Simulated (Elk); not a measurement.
Files that Elk wrote for SnSe, in atomic units. The calculation used Elk 11.2.3 with local patches, DFT, PBE, all-electron APW+lo, Dirac cores, scalar-relativistic bands.

```
CELL_PARAMETERS angstrom
4.28533 0.00000 0.00000
0.00000 4.28533 0.00000
0.00000 0.00000 10.99069
ATOMIC_POSITIONS crystal
Sn 0.50000 0.00000 0.37223
Sn 0.00000 0.50000 0.62777
Se 0.50000 0.00000 0.61604
Se 0.00000 0.50000 0.38396
```

Structure from Materials Project entry mp-8936 (possibly hypothetical), not relaxed further.

Numerical set-up: a Γ-centred 6×6×3 k mesh, Fermi–Dirac smearing of 0.0272 eV, R·Kmax = 8 on the mean sphere radius, lmax = 10, no spin polarisation; no run of a second program bears this one out, and levels, gaps and moments can depend on Elk's basis and start.

EFG.OUT

```
(electric field gradient tensor is in Cartesian coordinates)
Species :    1 (Sn), atom :    1
 EFG tensor :
 -0.6807937568      0.6275923340E-16 -0.9619094813E-16
  0.6275923340E-16 -0.6807937568      0.1212469190E-16
 -0.9619094813E-16  0.1212469190E-16   1.361587514    
 trace :  -0.9992007222E-14
 eigenvalues :
 -0.6807937568     -0.6807937568       1.361587514    
Species :    1 (Sn), atom :    2
 EFG tensor :
 -0.6807937568      0.3857551050E-16 -0.1136397461E-15
  0.3857551050E-16 -0.6807937568     -0.5962827887E-17
 -0.1136397461E-15 -0.5962827887E-17   1.361587514    
 trace :  -0.9992007222E-14
 eigenvalues :
 -0.6807937568     -0.6807937568       1.361587514    
Species :    2 (Se), atom :    1
 EFG tensor :
 -0.1086260305      0.7890990864E-16 -0.3119774808E-16
  0.7890990864E-16 -0.1086260305      0.3274368436E-16
 -0.3119774808E-16  0.3274368436E-16  0.2172520611    
 trace :   0.8881784197E-15
 eigenvalues :
 -0.1086260305     -0.1086260305      0.2172520611    
Species :    2 (Se), atom :    2
 EFG tensor :
 -0.1086260305      0.6071547889E-16 -0.3590824014E-16
  0.6071547889E-16 -0.1086260305      0.4190217252E-17
 -0.3590824014E-16  0.4190217252E-17  0.2172520611    
 trace :   0.1970645869E-14
 eigenvalues :
 -0.1086260305     -0.1086260305      0.2172520611
```

EVALCORE.OUT

```
Species :    1 (Sn), atom :    1
 n =  1, l =  0, k =  1 :   -1065.380386    
 n =  2, l =  0, k =  1 :   -160.6244070    
 n =  2, l =  1, k =  1 :   -150.0210469    
 n =  2, l =  1, k =  2 :   -141.5446634    
 n =  3, l =  0, k =  1 :   -30.83830946    
 n =  3, l =  1, k =  1 :   -26.53179220    
 n =  3, l =  1, k =  2 :   -24.98381408    
 n =  3, l =  2, k =  2 :   -17.37535603    
 n =  3, l =  2, k =  3 :   -17.05581012    
 n =  4, l =  0, k =  1 :   -4.717247837    
Species :    1 (Sn), atom :    2
 n =  1, l =  0, k =  1 :   -1065.380386    
 n =  2, l =  0, k =  1 :   -160.6244070    
 n =  2, l =  1, k =  1 :   -150.0210469    
 n =  2, l =  1, k =  2 :   -141.5446634    
 n =  3, l =  0, k =  1 :   -30.83830946    
 n =  3, l =  1, k =  1 :   -26.53179220    
 n =  3, l =  1, k =  2 :   -24.98381408    
 n =  3, l =  2, k =  2 :   -17.37535603    
 n =  3, l =  2, k =  3 :   -17.05581012    
 n =  4, l =  0, k =  1 :   -4.717247837    
Species :    2 (Se), atom :    1
 n =  1, l =  0, k =  1 :   -459.1565520    
 n =  2, l =  0, k =  1 :   -58.78841828    
 n =  2, l =  1, k =  1 :   -52.71231024    
 n =  2, l =  1, k =  2 :   -51.17760452    
 n =  3, l =  0, k =  1 :   -7.594354826    
 n =  3, l =  1, k =  1 :   -5.516691972    
 n =  3, l =  1, k =  2 :   -5.300899024    
Species :    2 (Se), atom :    2
 n =  1, l =  0, k =  1 :   -459.1565520    
 n =  2, l =  0, k =  1 :   -58.78841828    
 n =  2, l =  1, k =  1 :   -52.71231024    
 n =  2, l =  1, k =  2 :   -51.17760452    
 n =  3, l =  0, k =  1 :   -7.594354826    
 n =  3, l =  1, k =  1 :   -5.516691972    
 n =  3, l =  1, k =  2 :   -5.300899024
```

LINENGY.OUT

```
Species : 1 (Sn), atom : 1
 APW functions :
  l = 0, energy derivative = 0 :   0.1500000000    
  l = 1, energy derivative = 0 :   0.1500000000    
  l = 2, energy derivative = 0 :   0.1500000000    
  l = 3, energy derivative = 0 :   0.1500000000    
  l = 4, energy derivative = 0 :   0.1500000000    
  l = 5, energy derivative = 0 :   0.1500000000    
  l = 6, energy derivative = 0 :   0.1500000000    
  l = 7, energy derivative = 0 :   0.1500000000    
  l = 8, energy derivative = 0 :   0.1500000000    
  l = 9, energy derivative = 0 :   0.1500000000    
  l = 10, energy derivative = 0 :   0.1500000000    
 local-orbital functions :
  l.o. = 1, l = 0, energy derivative = 0 :   0.1500000000    
  l.o. = 1, l = 0, energy derivative = 1 :   0.1500000000    
  l.o. = 2, l = 1, energy derivative = 0 :   0.1500000000    
  l.o. = 2, l = 1, energy derivative = 1 :   0.1500000000    
  l.o. = 3, l = 2, energy derivative = 0 :   0.1500000000    
  l.o. = 3, l = 2, energy derivative = 1 :   0.1500000000    
  l.o. = 4, l = 1, energy derivative = 0 :   0.1500000000    
  l.o. = 4, l = 1, energy derivative = 0 :   -3.091989287    
  l.o. = 5, l = 2, energy derivative = 0 :   0.1500000000    
  l.o. = 5, l = 2, energy derivative = 0 :  -0.7435677225    
Species : 1 (Sn), atom : 2
 APW functions :
  l = 0, energy derivative = 0 :   0.1500000000    
  l = 1, energy derivative = 0 :   0.1500000000    
  l = 2, energy derivative = 0 :   0.1500000000    
  l = 3, energy derivative = 0 :   0.1500000000    
  l = 4, energy derivative = 0 :   0.1500000000    
  l = 5, energy derivative = 0 :   0.1500000000    
  l = 6, energy derivative = 0 :   0.1500000000    
  l = 7, energy derivative = 0 :   0.1500000000    
  l = 8, energy derivative = 0 :   0.1500000000    
  l = 9, energy derivative = 0 :   0.1500000000    
  l = 10, energy derivative = 0 :   0.1500000000    
 local-orbital functions :
  l.o. = 1, l = 0, energy derivative = 0 :   0.1500000000    
  l.o. = 1, l = 0, energy derivative = 1 :   0.1500000000    
  l.o. = 2, l = 1, energy derivative = 0 :   0.1500000000    
  l.o. = 2, l = 1, energy derivative = 1 :   0.1500000000    
  l.o. = 3, l = 2, energy derivative = 0 :   0.1500000000    
  l.o. = 3, l = 2, energy derivative = 1 :   0.1500000000    
  l.o. = 4, l = 1, energy derivative = 0 :   0.1500000000    
  l.o. = 4, l = 1, energy derivative = 0 :   -3.091989287    
  l.o. = 5, l = 2, energy derivative = 0 :   0.1500000000    
  l.o. = 5, l = 2, energy derivative = 0 :  -0.7435677225    
Species : 2 (Se), atom : 1
 APW functions :
  l = 0, energy derivative = 0 :   0.1500000000    
  l = 1, energy derivative = 0 :   0.1500000000    
  l = 2, energy derivative = 0 :   0.1500000000    
  l = 3, energy derivative = 0 :   0.1500000000    
  l = 4, energy derivative = 0 :   0.1500000000    
  l = 5, energy derivative = 0 :   0.1500000000    
  l = 6, energy derivative = 0 :   0.1500000000    
  l = 7, energy derivative = 0 :   0.1500000000    
  l = 8, energy derivative = 0 :   0.1500000000    
  l = 9, energy derivative = 0 :   0.1500000000    
  l = 10, energy derivative = 0 :   0.1500000000    
 local-orbital functions :
  l.o. = 1, l = 0, energy derivative = 0 :   0.1500000000    
  l.o. = 1, l = 0, energy derivative = 1 :   0.1500000000    
  l.o. = 2, l = 1, energy derivative = 0 :   0.1500000000    
  l.o. = 2, l = 1, energy derivative = 1 :   0.1500000000    
  l.o. = 3, l = 2, energy derivative = 0 :   0.1500000000    
  l.o. = 3, l = 2, energy derivative = 1 :   0.1500000000    
  l.o. = 4, l = 2, energy derivative = 0 :   0.1500000000    
  l.o. = 4, l = 2, energy derivative = 0 :   -1.702664041    
  l.o. = 5, l = 0, energy derivative = 0 :   0.1500000000    
  l.o. = 5, l = 0, energy derivative = 0 :  -0.2010693508    
  l.o. = 6, l = 2, energy derivative = 0 :   0.1500000000    
  l.o. = 6, l = 2, energy derivative = 1 :   0.1500000000    
  l.o. = 6, l = 2, energy derivative = 2 :   0.1500000000    
Species : 2 (Se), atom : 2
 APW functions :
  l = 0, energy derivative = 0 :   0.1500000000    
  l = 1, energy derivative = 0 :   0.1500000000    
  l = 2, energy derivative = 0 :   0.1500000000    
  l = 3, energy derivative = 0 :   0.1500000000    
  l = 4, energy derivative = 0 :   0.1500000000    
  l = 5, energy derivative = 0 :   0.1500000000    
  l = 6, energy derivative = 0 :   0.1500000000    
  l = 7, energy derivative = 0 :   0.1500000000    
  l = 8, energy derivative = 0 :   0.1500000000    
  l = 9, energy derivative = 0 :   0.1500000000    
  l = 10, energy derivative = 0 :   0.1500000000    
 local-orbital functions :
  l.o. = 1, l = 0, energy derivative = 0 :   0.1500000000    
  l.o. = 1, l = 0, energy derivative = 1 :   0.1500000000    
  l.o. = 2, l = 1, energy derivative = 0 :   0.1500000000    
  l.o. = 2, l = 1, energy derivative = 1 :   0.1500000000    
  l.o. = 3, l = 2, energy derivative = 0 :   0.1500000000    
  l.o. = 3, l = 2, energy derivative = 1 :   0.1500000000    
  l.o. = 4, l = 2, energy derivative = 0 :   0.1500000000    
  l.o. = 4, l = 2, energy derivative = 0 :   -1.702664041    
  l.o. = 5, l = 0, energy derivative = 0 :   0.1500000000    
  l.o. = 5, l = 0, energy derivative = 0 :  -0.2010693508    
  l.o. = 6, l = 2, energy derivative = 0 :   0.1500000000    
  l.o. = 6, l = 2, energy derivative = 1 :   0.1500000000    
  l.o. = 6, l = 2, energy derivative = 2 :   0.1500000000
```

(1) Convert the first atom's largest eigenvalue in EFG.OUT to Vzz in SI units.

(2) The reference level, the valence-band top, lies at 0.03430 Ha. How far below it, in eV, is the 2p1/2 level of the first atom?

## Answers

(1) Elk prints second derivatives of an electron's potential energy, so Vzz = −(1.3616) × 9.7174×10²¹ V/m² = -13.23×10²¹ V/m².

(2) 4083.2 eV.

The Elk run behind this (4 atoms in its input) took 4.7 min of wall time on one thread (processor not recorded).
